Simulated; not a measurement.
TlBiS2: the effect of exact exchange

The system is TlBiS2.

```
Bi Tl S
1.0
     2.05205    1.18475    7.29067
    -2.05205    1.18475    7.29067
     0.00000   -2.36950    7.29067
Bi Tl S
1 1 2
Direct
  0.00000 0.00000 0.00000
  0.50000 0.50000 0.50000
  0.73760 0.73760 0.73760
  0.26240 0.26240 0.26240
```

Alike in all runs:

* Program: an electronic-structure code
* Task: single point
* Functional: HSE06 form with a typed share of exact exchange
* Potentials or basis: built-in PAW
* Cutoff: 420 eV (not typed: the program's choice for these potentials)
* k mesh: 4 × 4 × 4
* Occupations: fermi-dirac, width 0.05 eV
* Spin: no spin polarisation

**Question.** One run gave: gap on the mesh 0.78 eV; pressure 0.9 GPa; largest force 0.06 eV/Å. Which exact exchange did it use?
A. 0.5
B. 0.1
C. 0.05
D. 0.25
E. 0.4

**Answer.** D.

```tsv
exact exchange	gap on the mesh (eV)	pressure (GPa)	largest force (eV/Å)
0.05	0.43	2.0	0.10
0.1	0.51	1.7	0.06
0.15	0.60	1.5	0.02
0.2	0.69	1.2	0.02
0.25	0.78	0.9	0.06
0.3	0.87	0.7	0.10
0.4	1.07	0.2	0.18
0.5	1.29	-0.2	0.26
```

Caveats: all runs use coarse meshes; spin-orbit coupling is left out, which as a rule narrows the gap of such compounds by several tenths of an eV; the PAW data sets come from PBE, with cores solved anew for the run's functional, which leaves a small shift of forces and pressure; the thresholds are loose for stress.

A k mesh can miss the band edges.

Cost: 8 timed runs behind this (inputs of 4 atoms) took 35 to 69 s of wall time each (median 48 s), on 2 threads of Arm Neoverse V2 or Intel Xeon Platinum 8259CL (Skylake/Cascade Lake). Launch command: `dft run input.yaml --threads 2 --pin off --max-ram 5632MiB --backend cpu --events-out ev --progress --plain --runs-dir out`. The hosts were shared, so the times are rough. The program was a development build.
